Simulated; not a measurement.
## Step by step: LiPb, atoms shaken at random, then relaxed in the fixed cell

Computed with an electronic-structure code, DFT, PBE, PAW with the program's default frozen-core files, scalar-relativistic.

Command: `dft run input.yaml --threads 1 --pin off --max-ram 2048MiB --backend cpu --events-out ev --progress --plain --runs-dir out` The run took 21 s on 1 thread of Arm Neoverse V1, on a shared host.

```yaml
crystal:
  lattice:
    - [2.4935, 1.4396228962, 2.0626666667]
    - [-2.4935, 1.4396228962, 2.0626666667]
    - [0.0, -2.8792457924, 2.0626666667]
  atoms:
    - { symbol: Li, position: [0.49180134, 0.49553909, 0.4991692] }
    - { symbol: Pb, position: [0.00304548, -0.01273901, 0.02050111] }
kpoints:
  mp_grid: { grid: [6, 6, 6] }
scf:
  occupations: { method: fermi_dirac, width: 0.05 }
hamiltonian:
  xc: pbe
  pseudopotentials: { kind: paw }
output:
  forces: true
  stress: true
  efg: { contact_densities: true }
relax:
  f_tol: 0.01
  max_steps: 80
```

Spin–orbit coupling is left out, though it moves levels of the heavy atoms by tenths of an eV or more.

The cell comes from COD entry 1523130, which wasn't checked; take it as a given geometry. The listed cell was then made from it by scaling, straining or moving an atom.

The cutoff is 420 eV; energies and pressures of the walk include the program's estimate of the Pulay term.

Each frame lists Cartesian positions (Å) and forces (eV/Å). Free energies count from the first step, -12111.6748 eV.

The walk took 4 evaluations in all; steps that aren't listed are left out.

Step 1: E = 0.0 meV

```
Li   -0.0093   -0.0158    3.0662     0.075  -0.087   0.067
Pb    0.0394   -0.0730    0.0223    -0.075   0.087  -0.067
```

Step 2:

```
Li    0.0317   -0.0643    3.1052
Pb   -0.0017   -0.0245   -0.0167
```

**Question.** Give the energy and forces of step 2.

**Answer.** E = -3.4 meV
```
Li    0.0317   -0.0643    3.1052    -0.051   0.060  -0.037
Pb   -0.0017   -0.0245   -0.0167     0.051  -0.060   0.037
```

**Question.** How does the relaxation end?

**Answer.** It converges, with a = 3.542 Å, b = 3.542 Å, c = 3.542 Å, α = 89.50°, β = 89.50°, γ = 89.50° for the cell as listed; within 0.05 Å it has space group R-3m; smaller departures are within what the tolerances leave open. The last solve (at the final positions) gives E = -6.0 meV:
```
Li    0.0156   -0.0450    3.0917    -0.002   0.002  -0.001
Pb    0.0144   -0.0438   -0.0032     0.002  -0.002   0.001
```
